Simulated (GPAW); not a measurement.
Runs of GPAW 26.7.0 on V. It takes space group Im-3m (No. 229, cubic). Conventional cell: a = 3.029 Å, b = 3.029 Å, c = 3.029 Å, α = 90.00°, β = 90.00°, γ = 90.00°. V (site symmetry m-3m) is surrounded by 8 V at 2.62 Å. 

| task | level | potentials or basis | spin | U | fixed moment (μB) | cell | k mesh | smearing | maxiter | U projector left unscaled | band path | band points | data set | other keys | gap on the mesh (eV) | pressure (GPa) | moment (μB) |
| --- | --- | --- | --- | --- | --- | --- | --- | --- | --- | --- | --- | --- | --- | --- | --- | --- | --- |
| single point | C09-vdW | GPAW PAW data sets (gpaw-data 1.2.1), pw | collinear, random start | - | - | cell strained at random at fixed volume | 9 × 9 × 9 | fermi-dirac 0.05 eV | 150 | - | - | - | - | - | none | - | 0.00 |
| band structure | SCAN+D3(BJ)+U | GPAW PAW data sets (gpaw-data 1.2.1), other valence, pw | collinear, ferromagnetic start | V d U = 6.2 eV | - | as given | 12 × 12 × 12 | fermi-dirac 0.05 eV | 50 | no | GHNGPH,PN | 80 | V 5 | several, not listed | - | 70.1 | 2.58 |
| band structure | PBE+U | GPAW PAW data sets (gpaw-data 1.2.1), other valence, pw | collinear, ferromagnetic start | V d U = 6 eV | - | as given | 12 × 12 × 12 | fermi-dirac 0.05 eV | 150 | no | GHNGPH,PN | 60 | V 5 | - | - | 68.3 | 2.54 |
| band structure | BP86+U | PAW data sets generated in the run's folder for this functional, pw | collinear, random start | V d U = 3 eV | - | as given | 12 × 12 × 12 | fermi-dirac 0.05 eV | 150 | no | GHNGPH,PN | 60 | - | - | - | 0.6 | 0.00 |
| electron localisation function | PBEsol | PAW data sets generated in the run's folder for this functional, pw | collinear, ferromagnetic start | - | - | as given | 12 × 12 × 12 | fermi-dirac 0.001 eV | 60 | - | - | - | - | several, not listed | none | (a) | 0.10 |
| band structure | PBE+U | GPAW PAW data sets (gpaw-data 1.2.1), pw | collinear, random start | V d U = 4.5 eV | - | as given | 12 × 12 × 12 | fermi-dirac 0.05 eV | 150 | yes | GHNGPH,PN | 80 | - | - | - | (b) | 0.98 |
| band structure | PBE+D3(op) | GPAW PAW data sets (gpaw-data 1.2.1), pw | collinear, ferromagnetic start, SOC | - | - | volume scaled by 1.15 | 12 × 12 × 12 | fermi-dirac 0.05 eV | 150 | - | GHNGPH,PN | 80 | - | - | - | -25.0 | 0.21 |

Alike in all rows: cutoff (eV) 600.

Problem. Fill in the values left out.

Solution. (a) -10.6; (b) 13.2.

Caveats: the U is typed as a test and isn't derived for this compound (some runs); the PAW data sets were made with another functional, which shifts forces and pressure a little (some runs); the pressure on the cell as given is tens of GPa (some runs); pairwise dispersion overbinds metals, which lowers pressure and volume (some runs); spin-orbit coupling was added after a scalar SCF, so levels and gaps hold it while energy, forces, pressure and moments don't (some runs).

A gap of «none» marks a metal or a gap under the smearing width.

The runs don't all hold the same shells in valence.

Cost: 7 timed runs behind this took 36 s to 5.3 min of wall time each (median 46 s), on one thread of Arm Neoverse V1. Among them: PBE+U band structure (2 runs), 36 to 41 s each; BP86+U band structure, 48 s; C09-vdW single point, 2 min; SCAN+D3(BJ)+U band structure, 5.3 min. This isn't a like-for-like benchmark. The hosts were shared with other jobs.
